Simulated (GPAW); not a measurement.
## TiPt: single point with PBE

The system is TiPt.

```
CELL_PARAMETERS angstrom
3.19200 0.00000 0.00000
0.00000 3.19200 0.00000
0.00000 0.00000 3.19200
ATOMIC_POSITIONS crystal
Pt 0.00000 0.00000 0.00000
Ti 0.50000 0.50000 0.50000
```

```json
{"Program": "GPAW 26.7.0", "Task": "single point", "Functional": "PBE", "Potentials or basis": "GPAW PAW data sets (gpaw-data 1.2.1)", "Cutoff": "600 eV", "Basis": "pw", "k mesh": "8 × 8 × 8", "Occupations": "gaussian, width 0.02 eV", "Spin": "no spin polarisation", "Maxiter": "150"}
```

| Property | Result |
| --- | --- |
| Pressure | -2.0 GPa |
| Band gap on the k mesh | none (metal or under the smearing width) |

Levels at points of the mesh, in eV from the Fermi level:
```csv
k point,band 11,band 12,band 13,band 14,band 15,band 16,band 17,band 18
"(0.00, 0.00, 0.00)",-2.91,-2.91,-2.91,0.66,0.66,2.22,2.22,2.22
"(0.50, 0.00, 0.00)",-3.31,-3.31,-2.37,-0.95,-0.69,0.21,0.21,1.38
"(0.50, 0.50, 0.00)",-4.08,-1.48,-0.82,0.09,0.09,1.06,2.17,2.45
"(0.50, 0.50, 0.50)",-1.88,-1.88,-1.88,-1.41,-1.41,2.23,2.23,4.05
```

It took 7.2 s on 1 thread of AMD EPYC 9R45 96-Core Processor (Zen 5) (shared host), peak memory 0.17 GiB.

Spin-orbit coupling is left out, which matters for the levels of Pt.
